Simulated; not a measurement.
**How far is PAW off for LiHPd?**

```yaml
crystal:
  lattice:
    - [2.77947, 0.00000, 0.00000]
    - [0.00000, 2.77947, 0.00000]
    - [0.00000, 0.00000, 3.90432]
  atoms:
    - { symbol: Li, position: [0.50000, 0.50000, 0.50000] }
    - { symbol: H, position: [0.50000, 0.50000, 0.00000] }
    - { symbol: Pd, position: [0.00000, 0.00000, 0.00000] }
```

Atom numbers follow the list: Li1, H2, Pd3.

Structure from Materials Project entry mp-1018133 (possibly hypothetical), not relaxed further.

Spin polarisation is left out, and whether a magnetic state lies lower isn't shown here.

Methods: DFT, LDA, PAW with the program's default frozen-core files, scalar-relativistic; DFT, LDA, all-electron PAW with datasets made for the crystal, scalar-relativistic; DFT, LDA, all-electron LAPW, scalar-relativistic.

For PAW: a Γ-centred 15×15×11 k mesh, Fermi–Dirac smearing of 0.03 eV, cutoff 420 eV, no spin polarisation; the PAW files were made with PBE, and the program remakes their frozen cores for this functional. The crystal-made all-electron datasets (AE datasets) take a cutoff of 320 eV at this cell. LAPW targets a basis error of 1 meV/atom. The runs share mesh, smearing and spin set-up. Plane-wave (PAW) pressures include the program's estimate of the Pulay term.

Stress and pressure are positive in compression.

Spin–orbit coupling is left out, which moves gradients at and beside heavy atoms by some per cent and at worst by a factor of two.

In a metal, gradients converge slowly with the k mesh: the values move by tens of per cent from one mesh to another, at times in sign, so only the comparison on one mesh counts.

Levels count from the Fermi level.

```tsv
quantity	PAW	AE datasets	LAPW
pressure (GPa)	-5.14	-5.15	-5.14
stress xx (GPa)	-6.44	-6.47	-6.46
stress zz (GPa)	-2.53	-2.51	-2.51
highest filled level at Γ (eV)	-1.677	-1.675	-1.675
lowest empty level at Γ (eV)	1.309	1.309	1.309
highest filled level at Z (eV)	-1.673	-1.671	-1.671
lowest empty level at Z (eV)	10.252	10.264	10.265
highest filled level at R (eV)	-0.154	-0.153	-0.153
lowest empty level at R (eV)	3.115	3.119	3.119
field gradient Vzz at Pd3 (10²¹ V/m²)	?	?	–
```

Question: Fill in "AE datasets" for the row "field gradient Vzz at Pd3 (10²¹ V/m²)".

Answer: 9.24.

Question: What belongs in the row "field gradient Vzz at Pd3 (10²¹ V/m²)", column "PAW"?

Answer: 9.70.

Time and hardware: 3 timed runs behind this (inputs of 3 atoms) took 19 to 43 s of wall time each, on one thread (processor not recorded). The program was a development build.
